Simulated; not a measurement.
Structure: Zn3CdS4 (P-43m) from a database structure, at its r2SCAN minimum. It is cubic, P-43m (No. 215); a = 5.511 Å in the conventional setting, 20.92 Å³ an atom. Zn has 4 S at 2.35 Å; Cd has 4 S at 2.51 Å; S has 3 Zn at 2.35 Å and 1 Cd at 2.51 Å.

```cif
data_structure
_symmetry_space_group_name_H-M 'P-43m'
_symmetry_Int_Tables_number 215
_cell_length_a 5.5110
_cell_length_b 5.5110
_cell_length_c 5.5110
_cell_angle_alpha 90.000
_cell_angle_beta 90.000
_cell_angle_gamma 90.000
_cell_volume 167.37
loop_
_atom_site_label
_atom_site_type_symbol
_atom_site_symmetry_multiplicity
_atom_site_Wyckoff_symbol
_atom_site_fract_x
_atom_site_fract_y
_atom_site_fract_z
_atom_site_occupancy
Zn1 Zn 3 c 0.00000 0.50000 0.50000 1
Cd1 Cd 1 a 0.00000 0.00000 0.00000 1
S1 S 4 e 0.26256 0.26256 0.26256 1
```

3 runs of a PAW code on this cell differ in the functional (and in the settings that go with it). Levels are in eV from each run's valence top; v1 is the last filled band, c1 the first empty one.

Run A, mean stress +0.9 GPa (compression positive):
```
point     v5     v3     v1    c1    c2    c3
    Γ  -2.24   0.00   0.00  3.59  5.13  5.13
    X  -2.59  -1.41  -1.06  5.95  6.05  6.48
    M  -2.46  -0.86  -0.77  6.53  6.53  6.56
    R  -0.95  -0.66  -0.66  5.04  5.04  5.04
```

Run B, mean stress 0.0 GPa (compression positive):
```
point     v5     v3     v1    c1    c2    c3
    Γ  -2.14   0.00   0.00  2.30  3.80  3.80
    X  -2.38  -1.33  -1.00  4.56  4.62  5.05
    M  -2.32  -0.82  -0.74  5.02  5.02  5.07
    R  -0.88  -0.64  -0.64  3.63  3.63  3.63
```

Run C, mean stress +1.1 GPa (compression positive):
```
point     v5     v3     v1    c1    c2    c3
    Γ  -2.21   0.00   0.00  2.94  4.44  4.44
    X  -2.54  -1.39  -1.04  5.25  5.35  5.78
    M  -2.42  -0.85  -0.76  5.82  5.82  5.84
    R  -0.93  -0.65  -0.65  4.35  4.35  4.35
```

Problem. Match the runs to r2SCAN, HSE06, PBE0.

Solution. A is PBE0, B is r2SCAN, C is HSE06. In order of the gap: r2SCAN 2.30, HSE06 2.94, PBE0 3.59 eV. The stress vanishes for r2SCAN, which relaxed the cell.

No spin polarisation and no zero-point or thermal motion.

The runs are scalar-relativistic, without spin-orbit coupling.

The stress of a hybrid is loosely converged in these runs.

The meshes of the hybrids are coarse, so their gaps aren't converged to the digits shown.

Wall times with 8 atoms in the input: PBE band structure, 9.6 s; PBE relaxation, 9.9 s; r2SCAN single point, 10 s; r2SCAN relaxation, 17 s; HSE06 single point, 81 s; PBE0 single point, 84 s. They ran on 4 threads of Arm Neoverse V2. Launch command: `dft run input.yaml --threads 4 --pin off --max-ram 5529MiB --backend cpu --events-out ev --progress --plain --runs-dir out`. The times give a sense of scale, and aren't a controlled comparison. The hosts were shared with other jobs. The program was a development build.
